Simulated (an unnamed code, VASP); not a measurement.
One calculation of CsH, two programs

```
Cs H
1.0
     0.00000    3.25053    3.25053
     3.25053    0.00000    3.25053
     3.25053    3.25053    0.00000
Cs H
1 1
Direct
  0.00000 0.00000 0.00000
  0.50000 0.50000 0.50000
```

Change from the starting cell: volume scaled by 1.06.

Alike in both runs: task single point; functional PBE; k mesh 8 × 8 × 8; occupations fermi-dirac, width 0.02 eV; no spin polarisation.

|  | VASP | unnamed code |
| --- | --- | --- |
| version | VASP 6.6.1 | unnamed code |
| potentials or method | VASP PAW PBE potentials, release 64 (Cs_sv, H), cutoff 520 eV | all-electron LAPW, scalar-relativistic |

```tsv
	VASP	unnamed code	unnamed code less VASP
gap on the k mesh at the Fermi level (eV)	2.37	2.39	+0.013
pressure (GPa)	-0.3	-0.3	-0.01
```

The unnamed code ran all-electron here, so the differences hold the error of VASP's frozen core and of both bases.

Caveats: spin-orbit coupling is left out, which moves the levels of the heavy elements. A k mesh can miss the band edges.
